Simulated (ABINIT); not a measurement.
Crystal: BeSe.

```
Se Be
1.0
     0.00000    2.53500    2.53500
     2.53500    0.00000    2.53500
     2.53500    2.53500    0.00000
Se Be
1 1
Direct
  0.75000 0.75000 0.75000
  0.00000 0.00000 0.00000
```

Base run:

- Program: ABINIT 10.8.3 (patched build)
- Functional: PBEsol
- Potentials or basis: JTH PAW PBE v2.0
- Cutoff: 626 eV
- k mesh: 9 × 9 × 9
- Occupations: fermi-dirac, width 0.05 eV
- Spin: no spin polarisation

Its results: band gap on the k mesh 2.46 eV, indirect (least direct gap 4.56 eV); pressure 2.9 GPa.

**Question.** After a change of settings the same cell gave: band gap on the k mesh 2.68 eV, indirect (least direct gap 4.80 eV); pressure 7.0 GPa. Which change was it?
A. functional from PBEsol to LDA
B. functional from PBEsol to WC
C. functional from PBEsol to AM05
D. functional from PBEsol to revPBE

**Answer.** D.

revPBE binds less tightly than PBEsol, so the same cell stands under more pressure.

Caveats: the PAW data sets were made with another functional, which shifts forces and pressure a little; an odd mesh through Γ misses points on the zone boundary, where band edges often lie.

Runs at the PBE level aren't shown here.

Cost: 7 timed runs behind this (inputs of 2 atoms) took 11 to 17 s of wall time each (median 13 s), on one thread of Arm Neoverse V1. Among them: LDA single point, 11 s; revPBE single point, 13 s; WC single point, 13 s; AM05 single point, 16 s; PBEsol single point, 17 s. The times give a sense of scale, and aren't a controlled comparison. The hosts were shared, so the times are rough.
